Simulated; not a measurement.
# YZn (Fm-3m): reference runs

How does YZn come out in PBE? The cell is run as given and disturbed.

Program: an electronic-structure code. These are calculated values, not measurements. Logs are shortened: lines on timing, memory, paths and dates and some standing lists are left out, and cuts for length are marked.

### Step 1. The crystal as given

Symmetry: Fm-3m, No. 225, cubic system. The conventional cell has a = 5.926 Å, b = 5.926 Å, c = 5.926 Å, α = 90.00°, β = 90.00°, γ = 90.00°. Around Y (site symmetry m-3m) lie 6 Zn at 2.96 Å. Around Zn (site symmetry m-3m) lie 6 Y at 2.96 Å.

The cell comes from a database or a generator and needn't be the stable form of this composition.

### Step 2. Single point, PBE

Contents of input.yaml:

```yaml
crystal:
  lattice:
    - [0.0, 2.962987, 2.962987]
    - [2.962987, 0.0, 2.962987]
    - [2.962987, 2.962987, 0.0]
  atoms:
    - { symbol: "Y", position: [0.0, 0.0, 0.0] }
    - { symbol: Zn, position: [0.5, 0.5, 0.5] }
hamiltonian:
  xc: pbe
  pseudopotentials: { kind: paw }
kpoints:
  mp_grid: { grid: [8, 8, 8] }
scf:
  occupations: { method: fermi_dirac, width: 0.05 }
output:
  forces: true
  stress: true
  eigenvalues: true
```

Potentials or basis: built-in PAW.

Started as:

```sh
$ dft run input.yaml --threads 2 --pin off --max-ram 5120MiB --backend cpu --events-out ev --progress --plain --runs-dir out
```

Output:

```text
Warning: RAYON_NUM_THREADS=2 ignored (pool sized by the plan → 2); use --threads N
Engine: dft, aarch64-unknown-linux-gnu
Pseudopotentials: kind: paw
Pseudopotential: Y, paw, valence charge 11, recommended cutoff 420 eV (normal), Y.paw
Pseudopotential: Zn, paw, valence charge 12, recommended cutoff 420 eV (normal), Zn.paw
Functional definition: PBE
  parameter kappa = 0.804
  parameter beta = 0.06672455060314922
  exchange = pbe_x(kappa = kappa, mu = beta*pi^2/3)
  correlation = pbe_c(beta = beta)
Crystal: 2 atoms, lattice volume = 52.026 Å³
Basis set: ecut = 420 eV, 965 PW (Γ), exchange–correlation on 60×60×60 points (8 copies of the dense FFT grid, shifted against one another)
Bands: 16, of which v1, the nominal top of the filled ones, is band 12 counted from 1 (11 counted from 0)
Symmetry: 48 space group operations
Space group: Fm-3m (ITA 225), of the structure as read, at distance tolerance 3.7e-5 Å
k-points: 29 of 512
Non-local potential: Y, projectors of the file, l = 0: 3, l = 1: 2, l = 2: 2, l = 3: 1
Non-local potential: Zn, projectors of the file, l = 0: 2, l = 1: 2, l = 2: 3, l = 3: 1
PAW form: soft (Blöchl's): semilocal exchange-correlation on the pseudo side does not see the compensation charge
PAW one-centre angular grid: Y, 590 points (default); XC on 64 Gauss nodes
PAW one-centre angular grid: Zn, 590 points (default); XC on 64 Gauss nodes
Initial density: superposition of atomic densities (neutral atoms: chi_scale 0, normalization atom), corrected by the library's trained network
Initial wavefunctions: pseudopotential atomic-orbital guess
Functional: x = pbe(κ = 0.804, μ = 0.2195149727645171), c = pbe(β = 0.06672455060314922)
SCF iter   1: F=—  HF=-7167.897478 eV  |F-HF|=—  |Δ(HF+E_count)|=         —  Δρ=2.97e-3  dr2=4.02e-3  ethr=1.77e-3  ⟨swp⟩=5.9  Hψ=2253  notcnv=0
preconditioner: auto → Kerker (q_TF=auto, 2.381 Å⁻¹)  [metal: Δε(μ)=0.070 eV  Ē_g=12.971 eV  σ=0.050 eV  W_gap=0.33  n_scr=14 (ndim 8)  ℏωp=23.6 eV  f_vac=0.000  D(μ)=1.68/eV (n_scr^D=14)]
SCF iter   2: F=—  HF=-7167.896771 eV  |F-HF|=—  |Δ(HF+E_count)|=   7.07e-4  Δρ=1.66e-3  dr2=1.60e-3  ethr=1.75e-5  ⟨swp⟩=2.0  Hψ=869  notcnv=0
SCF iter   3: F=—  HF=-7167.896751 eV  |F-HF|=—  |Δ(HF+E_count)|=   2.05e-5  Δρ=1.22e-3  dr2=8.08e-4  ethr=6.96e-6  ⟨swp⟩=2.0  Hψ=607  notcnv=0
SCF iter   4: F=—  HF=-7167.896669 eV  |F-HF|=—  |Δ(HF+E_count)|=   8.21e-5  Δρ=2.02e-4  dr2=2.44e-5  ethr=3.51e-6  ⟨swp⟩=2.2  Hψ=697  notcnv=0
SCF iter   5: F=—  HF=-7167.896672 eV  |F-HF|=—  |Δ(HF+E_count)|=   3.30e-6  Δρ=8.34e-5  dr2=3.39e-6  ethr=1.06e-7  ⟨swp⟩=2.1  Hψ=686  notcnv=0
SCF iter   6: F=-7167.896672 eV  HF=-7167.896672 eV  |F-HF|=2.21e-8  |Δ(HF+E_count)|=   5.26e-7  Δρ=1.33e-5  dr2=4.74e-8  ethr=4.35e-10  ⟨swp⟩=3.4  Hψ=1967  notcnv=0
SCF 1 converged in 6 iterations: F = -7167.896672 eV  dr2 = 4.74e-8
SCF converged after 6 iterations
Free energy (F): -7167.896672 eV
Harris-Foulkes:  -7167.896672 eV  (|F-HF|=2.21e-8)
Internal energy: -7167.881916 eV  (E = F + TS)
E sigma→0 (E₀):  -7167.889294 eV
Entropy (-TS):   -0.014756 eV (-7.378 meV/atom)
Fermi energy:    8.654328 eV
--- Per-component energies (eV) ---
  E_band       = -106.472498
  E_kinetic    = 434.262191
  E_local      = -2445.094327  (includes V_loc(G=0)·N_el)
  E_nonlocal   = 657.636965
  E_hartree    = 968.989074
  E_xc         = -310.561698
  E_vxc        = -250.825180  (∫ρ·V_xc dr)
  E_paw        = -4647.419849  (= ΣΔE_a)
  E_vpaw       = -440.423785  (= ΣTr[D̂ρ^β])
  E_aug_tail   = -0.000345  (compensation charges beyond the density's cutoff)
  E_ewald      = -1825.693926
  E_smearing   = -0.014756  (= −TS)
  E_closure    = 0.000000  (closes the sum)
  Σ components = -7167.896672   (vs F -7167.896672, Δ=0.00e0)
--- Forces (eV/Å), atoms counted from 1 ---
  atom   1  Y     -0.00000000     0.00000000    -0.00000000
  atom   2  Zn     0.00000000    -0.00000000     0.00000000
  max |Σ_I F_I| component: 2.43e-29 eV/Å
--- Stress (GPa, compression-positive) ---
       -0.171793       0.000000      -0.000000
       -0.000000      -0.171793      -0.000000
        0.000000       0.000000      -0.171793
  P = ⅓ Tr σ = -0.1718 GPa (-1.718 kbar)
--- Band table (eV; the first three rows and the last of 29) ---
  k-point 0: bands = ["-34.2635", "-14.1866", "-14.1866", "-14.1866", "1.4476", "1.4476", "1.5360", "1.5360", "1.5360", "2.2002", "10.2820", "10.2820", "10.2820", "11.2818", "11.2818", "13.5947"]
  k-point 1: bands = ["-34.2623", "-14.2064", "-14.1896", "-14.1896", "1.4633", "1.4633", "1.5390", "1.5465", "1.5465", "2.4377", "9.7760", "10.2195", "10.2195", "10.8989", "10.8989", "13.0785"]
  k-point 2: bands = ["-34.2593", "-14.2537", "-14.1968", "-14.1968", "1.5012", "1.5012", "1.5465", "1.5729", "1.5729", "3.1209", "8.5451", "9.5612", "9.5612", "11.1390", "11.1390", "12.5486"]
  k-point 28: bands = ["-34.2525", "-14.2691", "-14.2691", "-14.2386", "1.4798", "1.5443", "1.5643", "1.5643", "1.6434", "4.9078", "8.0343", "8.0343", "8.6111", "12.3148", "12.3148", "12.5732"]
```

Wall time 1.2 s (2 threads of Arm Neoverse V2, shared host); peak memory 0.32 GiB.

Results:

* Free energy: -7167.8967 eV
* Pressure: -0.2 GPa
* Band gap on the k mesh: none (metal or under the smearing width)

Levels at points of the mesh, in eV from the Fermi level:
```
             k point  band 8  band 9  band 10  band 11  band 12  band 13  band 14  band 15
  (0.00, 0.00, 0.00)   -7.12   -7.12    -6.45     1.63     1.63     1.63     2.63     2.63
 (0.00, 0.00, -0.50)   -7.04   -7.04    -3.52    -2.70     0.12     0.12     3.39     3.39
(0.00, -0.50, -0.50)   -7.01   -7.01    -4.22    -0.83     0.06     2.44     2.44     3.44
```

### Step 3. Single point, PBE (atoms moved at random, drawn with an rms of 0.05 Å)

Changes to input.yaml since step 2:

```diff
@@ -6,4 +6,4 @@
   atoms:
-    - { symbol: "Y", position: [0.0, 0.0, 0.0] }
-    - { symbol: Zn, position: [0.5, 0.5, 0.5] }
+    - { symbol: "Y", position: [0.006751, -0.009245, 0.004564] }
+    - { symbol: Zn, position: [0.512872, 0.489056, 0.49591] }
 hamiltonian:
```

Potentials or basis: built-in PAW.

Started as:

```sh
$ dft run input.yaml --threads 2 --pin off --max-ram 5120MiB --backend cpu --events-out ev --progress --plain --runs-dir out
```

Output:

```text
Warning: RAYON_NUM_THREADS=2 ignored (pool sized by the plan → 2); use --threads N
[... 9 set-up lines as earlier in the session ...]
Crystal: 2 atoms, lattice volume = 52.026 Å³
Basis set: ecut = 420 eV, 965 PW (Γ), exchange–correlation on 60×60×60 points (8 copies of the dense FFT grid, shifted against one another)
Bands: 16, of which v1, the nominal top of the filled ones, is band 12 counted from 1 (11 counted from 0)
Symmetry: 1 space group operations
Space group: P1 (ITA 1), of the structure as read, at distance tolerance 3.7e-5 Å
k-points: 260 of 512 (time reversal used)
[... 8 set-up lines as earlier in the session ...]
SCF iter   1: F=—  HF=-7167.895700 eV  |F-HF|=—  |Δ(HF+E_count)|=         —  Δρ=2.97e-3  dr2=4.04e-3  ethr=1.77e-3  ⟨swp⟩=5.9  Hψ=20385  notcnv=0
preconditioner: auto → Kerker (q_TF=auto, 2.381 Å⁻¹)  [metal: Δε(μ)=0.068 eV  Ē_g=12.971 eV  σ=0.050 eV  W_gap=0.33  n_scr=14 (ndim 8)  ℏωp=23.6 eV  f_vac=0.000  D(μ)=1.68/eV (n_scr^D=14)]
SCF iter   2: F=—  HF=-7167.894967 eV  |F-HF|=—  |Δ(HF+E_count)|=   7.33e-4  Δρ=1.66e-3  dr2=1.61e-3  ethr=1.75e-5  ⟨swp⟩=2.0  Hψ=7874  notcnv=0
SCF iter   3: F=—  HF=-7167.894944 eV  |F-HF|=—  |Δ(HF+E_count)|=   2.28e-5  Δρ=1.22e-3  dr2=8.10e-4  ethr=6.99e-6  ⟨swp⟩=2.0  Hψ=5455  notcnv=0
SCF iter   4: F=—  HF=-7167.894862 eV  |F-HF|=—  |Δ(HF+E_count)|=   8.20e-5  Δρ=2.04e-4  dr2=2.49e-5  ethr=3.52e-6  ⟨swp⟩=2.4  Hψ=6335  notcnv=0
SCF iter   5: F=—  HF=-7167.894862 eV  |F-HF|=—  |Δ(HF+E_count)|=   1.59e-7  Δρ=8.16e-5  dr2=3.29e-6  ethr=1.08e-7  ⟨swp⟩=2.1  Hψ=6149  notcnv=0
SCF iter   6: F=-7167.894861 eV  HF=-7167.894861 eV  |F-HF|=1.97e-8  |Δ(HF+E_count)|=   4.09e-7  Δρ=1.28e-5  dr2=4.85e-8  ethr=4.35e-10  ⟨swp⟩=3.3  Hψ=17609  notcnv=0
SCF 1 converged in 6 iterations: F = -7167.894861 eV  dr2 = 4.85e-8
SCF converged after 6 iterations
Free energy (F): -7167.894861 eV
Harris-Foulkes:  -7167.894861 eV  (|F-HF|=1.97e-8)
Internal energy: -7167.880139 eV  (E = F + TS)
E sigma→0 (E₀):  -7167.887500 eV
Entropy (-TS):   -0.014723 eV (-7.361 meV/atom)
Fermi energy:    8.654084 eV
--- Per-component energies (eV) ---
  E_band       = -106.481891
  E_kinetic    = 434.269086
  E_local      = -2445.262397  (includes V_loc(G=0)·N_el)
  E_nonlocal   = 657.634506
  E_hartree    = 969.064441
  E_xc         = -310.564577
  E_vxc        = -250.828957  (∫ρ·V_xc dr)
  E_paw        = -4647.416383  (= ΣΔE_a)
  E_vpaw       = -440.417674  (= ΣTr[D̂ρ^β])
  E_aug_tail   = -0.000345  (compensation charges beyond the density's cutoff)
  E_ewald      = -1825.604469
  E_smearing   = -0.014723  (= −TS)
  E_closure    = 0.000000  (closes the sum)
  Σ components = -7167.894861   (vs F -7167.894861, Δ=0.00e0)
--- Forces (eV/Å), atoms counted from 1 ---
  atom   1  Y     -0.09514583    -0.02318794     0.04050106
  atom   2  Zn     0.09515781     0.02319083    -0.04050635
  max |Σ_I F_I| component: 1.20e-5 eV/Å
--- Stress (GPa, compression-positive) ---
       -0.121622      -0.005334       0.009313
       -0.005334      -0.180478       0.002275
        0.009313       0.002275      -0.172807
  P = ⅓ Tr σ = -0.1583 GPa (-1.583 kbar)
--- Band table (eV; the first three rows and the last of 260) ---
  k-point 0: bands = ["-34.2633", "-14.1868", "-14.1864", "-14.1864", "1.4465", "1.4471", "1.5348", "1.5349", "1.5355", "2.2004", "10.2792", "10.2800", "10.2820", "11.2770", "11.2811", "13.5984"]
  k-point 1: bands = ["-34.2620", "-14.2063", "-14.1897", "-14.1894", "1.4622", "1.4628", "1.5383", "1.5453", "1.5456", "2.4378", "9.7735", "10.2170", "10.2191", "10.8972", "10.9000", "13.0813"]
  k-point 2: bands = ["-34.2591", "-14.2536", "-14.1968", "-14.1966", "1.5000", "1.5005", "1.5457", "1.5718", "1.5720", "3.1209", "8.5439", "9.5603", "9.5609", "11.1387", "11.1396", "12.5498"]
  k-point 259: bands = ["-34.2549", "-14.3194", "-14.2070", "-14.2067", "1.5510", "1.5515", "1.5584", "1.6144", "1.6147", "5.1355", "5.9540", "8.7712", "8.7721", "12.0448", "12.0455", "12.7213"]
```

Wall time 6.8 s (2 threads of Arm Neoverse V2, shared host); peak memory 0.51 GiB.

What came out:

- Free energy: -7167.8949 eV
- Pressure: -0.2 GPa
- Largest force: 0.106 eV/Å
- Band gap on the k mesh: none (metal or under the smearing width)

Forces on the atoms (eV/Å):
```
Y   -0.095 -0.023  0.041
Zn   0.095  0.023 -0.041
```

Levels at points of the mesh, in eV from the Fermi level:
```tsv
k point	band 10	band 11	band 12	band 13	band 14	band 15
(0.00, 0.00, 0.00)	-6.45	1.63	1.63	1.63	2.62	2.63
(0.00, 0.00, -0.50)	-3.52	-2.70	0.12	0.12	3.39	3.39
(0.00, -0.50, 0.00)	-3.52	-2.70	0.12	0.12	3.39	3.39
(0.00, -0.50, -0.50)	-4.22	-0.83	0.06	2.44	2.44	3.44
(-0.50, 0.00, 0.00)	-3.52	-2.70	0.12	0.12	3.39	3.39
(-0.50, 0.00, -0.50)	-4.22	-0.83	0.06	2.43	2.44	3.44
(-0.50, -0.50, 0.00)	-4.22	-0.83	0.06	2.43	2.44	3.44
(-0.50, -0.50, -0.50)	-3.52	-2.70	0.12	0.12	3.39	3.39
```
